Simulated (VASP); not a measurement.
# GaAs (Pmm2) in VASP: a series of runs

One crystal, GaAs, is run at these levels: PBEsol; tasks: single point.

Program: VASP 6.6.1. These are calculated values, not measurements. Logs are shortened: lines on timing, memory, paths and dates and some standing lists are left out, and cuts for length are marked.

### 1 The crystal as given

It takes space group Pmm2 (No. 25, orthorhombic). Conventional cell: a = 2.675 Å, b = 5.269 Å, c = 2.822 Å, α = 90.00°, β = 90.00°, γ = 90.00°. As (site symmetry mm2) is surrounded by 4 As at 2.68 to 2.82 Å and 2 Ga at 2.82 Å. Ga (site symmetry mm2) is surrounded by 4 Ga at 2.68 to 2.82 Å and 2 As at 2.82 Å.

Measurements of this composition are mostly on another form, of space group No. 216.

### 2 Single point, PBEsol

INCAR reads:

```
SYSTEM = GaAs
PREC = Accurate ; ENCUT = 900
EDIFF = 1E-6 ; ISMEAR = 0
SIGMA = 0.05 ; LREAL = .FALSE.
LASPH = .TRUE. ; NELM = 100
ALGO = Normal ; ISIF = 2
LWAVE = .FALSE. ; LCHARG = .FALSE.
GGA = PS ; NBANDS = 16
ADDGRID = .FALSE.
```

KPOINTS reads:

```
Automatic mesh
0
G
  5 3 5
  0 0 0
```

POSCAR reads:

```
GaAs
1.0
    2.6750630000      0.0000000000      0.0000000000
    0.0000000000      5.2694780000      0.0000000000
    0.0000000000      0.0000000000      2.8221000000
As Ga
1 1
Direct
    0.0141310000      0.0026390000     -0.0361220000
   -0.0024510000      0.4976780000      0.6388620000
```

Potentials or basis: VASP PAW PBE potentials, release 64 (As, Ga_h).

Started as:

```sh
> cat potpaw_PBE.64/As/POTCAR potpaw_PBE.64/Ga_h/POTCAR > POTCAR
> mpirun -np 1 vasp_std > vasp.out
```

OUTCAR:

```text
SYSTEM = GaAs
   PREC = Accurate
   ENCUT = 900
   EDIFF = 1E-6
   ISMEAR = 0
   LREAL = .FALSE.
   LASPH = .TRUE.
   NELM = 100
   ISIF = 2
   GGA = PS

 Found     38 irreducible k-points:

 Following reciprocal coordinates:
            Coordinates               Weight
  0.000000  0.000000  0.000000      1.000000
  0.200000  0.000000  0.000000      2.000000
  0.400000  0.000000  0.000000      2.000000
  0.000000  0.333333  0.000000      2.000000
  0.200000  0.333333  0.000000      2.000000
  0.200000 -0.333333  0.000000      2.000000
   k-points           NKPTS =     38   k-points in BZ     NKDIM =     38   number of bands    NBANDS=     16
   number of dos      NEDOS =    301   number of ions     NIONS =      2
   total plane-waves  NPLWV =  42336
   dimension x,y,z NGX =    28 NGY =   54 NGZ =   28
   dimension x,y,z NGXF=    56 NGYF=  108 NGZF=   56
   ions per type =               1   1
   NGX,Y,Z   is equivalent  to a cutoff of  17.40, 17.04, 16.49 a.u.
   NGXF,Y,Z  is equivalent  to a cutoff of  34.80, 34.07, 32.99 a.u.
 SYSTEM =  GaAs
   PREC   = accura    normal or accurate (medium, high low for compatibility)
   ISTART =      0    job   : 0-new  1-cont  2-samecut
   ICHARG =      2    charge: 1-file 2-atom 10-const
   ISPIN  =      1    spin polarized calculation?
   LNONCOLLINEAR =      F non collinear calculations
   LSORBIT =      F    spin-orbit coupling
   LASPH  =      T    aspherical Exc in radial PAW
   ENCUT  =  900.0 eV  66.15 Ry    8.13 a.u.   6.54 12.89  6.90*2*pi/ulx,y,z
   NELM   =    100;   NELMIN=  2; NELMDL= -5     # of ELM steps
   EDIFF  = 0.1E-05   stopping-criterion for ELM
   LREAL  =      F    real-space projection
   EDIFFG = 0.1E-04   stopping-criterion for IOM
   NSW    =      0    number of steps for IOM
   IBRION =     -1    ionic relax: 0-MD 1-quasi-New 2-CG
   NFREE  =      0    steps in history (QN), initial steepest desc. (CG)
   ISIF   =      2    stress and relaxation
   ISYM   =      2    0-nonsym 1-usesym 2-fastsym
   POTIM  = 0.5000    time-step for ionic-motion
   TEBEG  =    0.0;   TEEND  =   0.0 temperature during run
   PSTRESS=    0.0 pullay stress
   NELECT =      18.0000    total number of electrons
   NUPDOWN=      -1.0000    fix difference up-down
   EMIN   =  10.00;   EMAX   =-10.00  energy-range for DOS
   EFERMI =   0.00;   METHOD = LEGACY
   ISMEAR =     0;   SIGMA  =   0.05  broadening in eV -4-tet -1-fermi 0-gaus
   EFERMI_NEDOS =   21; number of points for ismear=-14 and -15
   IALGO  =     38    algorithm
   IMIX   =      4    mixing-type and parameters
     AMIX     =   0.40;   BMIX     =  1.00
     AMIX_MAG =   1.60;   BMIX_MAG =  1.00
  volume/ion in A,a.u.               =      19.89       134.23
  Fermi-wavevector in a.u.,A,eV,Ry     =   1.256824  2.375052 21.491839  1.579606
  Thomas-Fermi vector in A             =   2.390513
   LORBIT       =      0    0 simple, 1 ext, 2 COOP (PROOUT), +10 PAW based schemes
   GGA     = PS    functional components
   LHFCALC =     F    Hartree Fock is set to
   AEXX    =    0.0000 exact exchange contribution
   IVDW    =     0    specifies the selected vdW correction
   LEPSILON=     F    determine dielectric tensor
   LRPA    =     F    only Hartree local field effects (RPA)
 non-spin polarized calculation
 Gauss-broadening in eV      SIGMA  =   0.05
  energy-cutoff  :      900.00
  volume of cell :       39.78
 maximum number of plane-waves:      2462
 NGX is ok and might be reduce to    28
   NGX = 13   NGY = 25   NGZ = 13

 number of electron      18.0000001 magnetization

 Free energy of the ion-electron system (eV)
  ---------------------------------------------------
  ext. energy  EPLUGINS =         0.00000000
  ---------------------------------------------------
  free energy    TOTEN  =        -8.11898252 eV

  energy without entropy =       -8.11502385  energy(sigma->0) =       -8.11700319

 E-fermi :   6.1463     XC(G=0): -10.6528

 val. band max:        6.1098389954   @ k =   0.2000   0.3333   0.2000
 cond. band min:       6.1558795521   @ k =  -0.4000  -0.3333   0.4000
 fundamental gap:      0.0460405567
 Fermi energy:         6.1462727240

 k-point     1 :       0.0000    0.0000    0.0000
  band No.  band energies     occupation
      1      -9.0807      2.00000
      2      -8.9818      2.00000
      3      -8.7224      2.00000
      4      -8.6453      2.00000
      5      -8.5989      2.00000
      6      -7.8075      2.00000
[... 8 lines left out ...]
     15      17.6436      0.00000
     16      18.1483      0.00000

 k-point     2 :       0.2000    0.0000    0.0000
  band No.  band energies     occupation
      1      -8.9911      2.00000
      2      -8.8920      2.00000
      3      -8.7237      2.00000
      4      -8.7146      2.00000
      5      -8.6567      2.00000
      6      -7.0420      2.00000
[... 8 lines left out ...]
     15      17.8417      0.00000
     16      18.6268      0.00000

 k-point     3 :       0.4000    0.0000    0.0000
  band No.  band energies     occupation
      1      -8.9435      2.00000
      2      -8.8433      2.00000
      3      -8.7485      2.00000
      4      -8.7036      2.00000
      5      -8.6682      2.00000
      6      -4.9756      2.00000
[... 8 lines left out ...]
     15      19.8895      0.00000
     16      20.4262      0.00000

 k-point     4 :       0.0000    0.3333    0.0000
  band No.  band energies     occupation
      1      -9.0784      2.00000
      2      -8.9428      2.00000
      3      -8.7259      2.00000
      4      -8.6456      2.00000
      5      -8.5989      2.00000
      6      -7.6530      2.00000
[... 8 lines left out ...]
     15      16.9537      0.00000
     16      17.7715      0.00000

 k-point     5 :       0.2000    0.3333    0.0000
  band No.  band energies     occupation
      1      -8.9897      2.00000
      2      -8.8622      2.00000
      3      -8.7298      2.00000
      4      -8.7152      2.00000
      5      -8.6566      2.00000
      6      -6.8821      2.00000
[... 8 lines left out ...]
     15      17.8829      0.00000
     16      18.6640      0.00000

 k-point     6 :       0.2000   -0.3333    0.0000
  band No.  band energies     occupation
      1      -8.9897      2.00000
      2      -8.8622      2.00000
      3      -8.7298      2.00000
      4      -8.7152      2.00000
      5      -8.6566      2.00000
      6      -6.8821      2.00000
[... 8 lines left out ...]
     15      17.8862      0.00000
     16      18.6636      0.00000

 [... further k-points ...]

------------------------ aborting loop because EDIFF is reached ----------------------------------------

  FORCE on cell =-STRESS in cart. coord.  units (eV):
  Direction    XX          YY          ZZ          XY          YZ          ZX
  --------------------------------------------------------------------------------------
  -------------------------------------------------------------------------------------
  Total       -3.1988870     -1.1663952      1.2304199      0.0000003     -0.0580564      0.1311411
  in kB     -128.8354775    -46.9766768     49.5552782      0.0000105     -2.3382278      5.2817183
  external PRESSURE =     -42.0856254 kB  Pullay stress =       0.0000000 kB

 VOLUME and BASIS-vectors are now :
 -----------------------------------------------------------------------------
  energy-cutoff  :      900.00
  volume of cell :       39.78
      direct lattice vectors                 reciprocal lattice vectors
     2.675063000  0.000000000  0.000000000     0.373822972  0.000000000  0.000000000
     0.000000000  5.269478000  0.000000000     0.000000000  0.189772118  0.000000000
     0.000000000  0.000000000  2.822100000     0.000000000  0.000000000  0.354346054

 POSITION                                       TOTAL-FORCE (eV/Angst)
 -----------------------------------------------------------------------------------
      0.03780      0.01391      2.72016        -0.005176     -0.053771     -0.058331
      2.66851      2.62250      1.80293         0.005176      0.053771      0.058331
 -----------------------------------------------------------------------------------
    total drift:                                0.000340      0.000353      0.000345

  FREE ENERGIE OF THE ION-ELECTRON SYSTEM (eV)
  ---------------------------------------------------
  free  energy   TOTEN  =        -8.1189825226 eV

  energy  without entropy=       -8.1150238530  energy(sigma->0) =       -8.11700319
```

Run time: 19 s. Hardware: 1 thread of Intel Xeon 6975P-C (Granite Rapids), shared host; peak memory 0.23 GiB.

The run converged, but some of its settings lie outside the range that counts as converged, so its numbers aren't taken as properties of the crystal.

Results:

* Free energy: -8.1190 eV
* Pressure: -4.2 GPa
* Largest force: 0.080 eV/Å
* Band gap on the k mesh: none (metal or under the smearing width)

Caveat: the k mesh is coarse (spacing up to 0.47 Å⁻¹), so the values aren't converged; the PAW data sets were made with another functional, which shifts forces and pressure a little.

### 3 Single point, PBEsol

Edit INCAR of step 2 so:

```diff
@@ -1,3 +1,3 @@
 SYSTEM = GaAs
-PREC = Accurate ; ENCUT = 900
+PREC = Accurate ; ENCUT = 800
 EDIFF = 1E-6 ; ISMEAR = 0
```

KPOINTS reads:

```
Automatic mesh
0
G
  6 3 6
  0 0 0
```

POSCAR reads:

```
GaAs
1.0
    2.6750630000      0.0000000000      0.0000000000
    0.0000000000      5.2694780000      0.0000000000
    0.0000000000      0.0000000000      2.8221000000
As Ga
1 1
Direct
    0.0000000000      0.0000000000      0.0006130000
    0.0000000000      0.5000000000      0.6493870000
```

Potentials or basis: VASP PAW PBE potentials, release 64 (As, Ga_h).

Started as:

```sh
> cat potpaw_PBE.64/As/POTCAR potpaw_PBE.64/Ga_h/POTCAR > POTCAR
> mpirun -np 1 vasp_std > vasp.out
```

It took 15 s on 1 thread of Intel Xeon 6975P-C (Granite Rapids), shared host; peak memory 0.21 GiB.

These settings aren't checked as converged: the numbers below hold their error.

Results:

```yaml
Free_energy: -8.4039 eV
Pressure: -3.3 GPa
Largest_force: 0.090 eV/Å
Band_gap_on_the_k_mesh: none (metal or under the smearing width)
```

Caveat: the k mesh is coarse (spacing up to 0.40 Å⁻¹), so the values aren't converged; the PAW data sets were made with another functional, which shifts forces and pressure a little.

### 4 Single point, PBEsol

INCAR is that of step 3.

KPOINTS is that of step 3.

POSCAR reads:

```
GaAs
1.0
    2.6750630000      0.0000000000      0.0000000000
    0.0000000000      5.2694780000      0.0000000000
    0.0000000000      0.0000000000      2.8221000000
As Ga
1 1
Direct
    0.0141310000      0.0026390000     -0.0361220000
   -0.0024510000      0.4976780000      0.6388620000
```

Started as:

```sh
> cat potpaw_PBE.64/As/POTCAR potpaw_PBE.64/Ga_h/POTCAR > POTCAR
> mpirun -np 1 vasp_std > vasp.out
```

Run time: 22 s. Hardware: 1 thread of Intel Xeon 6975P-C (Granite Rapids), shared host; peak memory 0.23 GiB.

These settings aren't checked as converged: the numbers below hold their error.

What came out:

```yaml
Free_energy: -8.4088 eV
Pressure: -3.2 GPa
Largest_force: 0.100 eV/Å
Band_gap_on_the_k_mesh: none (metal or under the smearing width)
```

Caveat: the k mesh is coarse (spacing up to 0.40 Å⁻¹), so the values aren't converged; the PAW data sets were made with another functional, which shifts forces and pressure a little.

### 5 Single point, PBEsol

Edit INCAR of step 4 so:

```diff
@@ -3,3 +3,3 @@
 EDIFF = 1E-6 ; ISMEAR = 0
-SIGMA = 0.05 ; LREAL = .FALSE.
+SIGMA = 0.5 ; LREAL = .FALSE.
 LASPH = .TRUE. ; NELM = 100
```

KPOINTS is that of step 4.

POSCAR reads:

```
GaAs
1.0
    2.6750630000      0.0000000000      0.0000000000
    0.0000000000      5.2694780000      0.0000000000
    0.0000000000      0.0000000000      2.8221000000
As Ga
1 1
Direct
    0.0000000000      0.0000000000      0.0006130000
    0.0000000000      0.5000000000      0.6493870000
```

Started as:

```sh
> cat potpaw_PBE.64/As/POTCAR potpaw_PBE.64/Ga_h/POTCAR > POTCAR
> mpirun -np 1 vasp_std > vasp.out
```

Run time: 14 s. Hardware: 1 thread of Intel Xeon 6975P-C (Granite Rapids), shared host; peak memory 0.2 GiB.

These settings aren't checked as converged: the numbers below hold their error.

What came out:

- Free energy: -8.4403 eV
- Pressure: -3.1 GPa
- Largest force: 0.086 eV/Å
- Band gap on the k mesh: none (metal or under the smearing width)

Caveat: the k mesh is coarse (spacing up to 0.40 Å⁻¹), so the values aren't converged; the PAW data sets were made with another functional, which shifts forces and pressure a little.

### 6 Single point, PBEsol

INCAR is that of step 5.

KPOINTS is that of step 5.

POSCAR reads:

```
GaAs
1.0
    2.6750630000      0.0000000000      0.0000000000
    0.0000000000      5.2694780000      0.0000000000
    0.0000000000      0.0000000000      2.8221000000
As Ga
1 1
Direct
    0.0141310000      0.0026390000     -0.0361220000
   -0.0024510000      0.4976780000      0.6388620000
```

Potentials or basis: VASP PAW PBE potentials, release 64 (As, Ga_h).

Started as:

```sh
> cat potpaw_PBE.64/As/POTCAR potpaw_PBE.64/Ga_h/POTCAR > POTCAR
> mpirun -np 1 vasp_std > vasp.out
```

Run time: 25 s. Hardware: 1 thread of Intel Xeon 6975P-C (Granite Rapids), shared host; peak memory 0.23 GiB.

The run converged, but some of its settings lie outside the range that counts as converged, so its numbers aren't taken as properties of the crystal.

Results:

```yaml
Free_energy: -8.4451 eV
Pressure: -3.0 GPa
Largest_force: 0.096 eV/Å
Band_gap_on_the_k_mesh: none (metal or under the smearing width)
```

Caveat: the k mesh is coarse (spacing up to 0.40 Å⁻¹), so the values aren't converged; the PAW data sets were made with another functional, which shifts forces and pressure a little.

### 7 For comparison

An earlier run on the cell as given: functional PBE; potentials or basis VASP PAW PBE potentials, release 64 (As, Ga_d); cutoff 520 eV; k mesh 10 × 5 × 9; occupations fermi-dirac, width 0.05 eV; no spin polarisation.

* Pressure: 0.1 GPa
* Largest force: 0.059 eV/Å
* Band gap on the k mesh: none (metal or under the smearing width)
